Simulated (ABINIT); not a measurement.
B2W:

```
W B
1.0
     3.02000    0.00000    0.00000
    -1.51000    2.61540    0.00000
     0.00000    0.00000    3.05000
W B
1 2
Cartesian
  0.0000 0.0000 0.0000
  1.5100 0.8718 1.5250
  0.0000 1.7436 1.5250
```

- Program: ABINIT 10.8.3 (patched build)
- Task: single point
- Functional: PBE
- Potentials or basis: JTH PAW PBE v2.0
- Cutoff: 435 eV
- k mesh: 10 × 10 × 9
- Occupations: fermi-dirac, width 0.05 eV
- Spin: no spin polarisation

On this cell: pressure 37.7 GPa; largest force under 0.003 eV/Å; band gap on the k mesh none (metal or under the smearing width).

The same run follows on a disturbed copy (atoms moved at random, drawn with an rms of 0.05 Å):

```
CELL_PARAMETERS angstrom
3.02000 0.00000 0.00000
-1.51000 2.61540 0.00000
0.00000 0.00000 3.05000
ATOMIC_POSITIONS crystal
W 0.00077 0.00275 0.99415
B 0.65802 0.32904 0.50565
B 0.33901 0.68483 0.49488
```

Task: What changes?

Result: The energy (extrapolated to zero smearing) moves by +12.9 meV/atom; pressure 38.3 GPa; largest force 1.063 eV/Å; band gap on the k mesh none (metal or under the smearing width).

Forces on the atoms (eV/Å):
```
W   -0.099  0.038  0.388
B    0.177  0.958 -0.426
B   -0.078 -0.996  0.037
```

Stress tensor (GPa, compression positive):
```
33.01  0.09 -0.17
 0.09 32.69 -0.12
-0.17 -0.12 49.25
```

Caveats: the atomic spheres overlap; the pressure on the cell as given is tens of GPa (some runs).

Time and hardware: of two timed runs behind this (PBE single point; inputs of 3 atoms), the shorter took 20 s of wall time and the longer 1.8 min, on one thread of Arm Neoverse V1. Launch command: `abinit run.abi > log 2>&1`. The hosts were shared with other jobs.
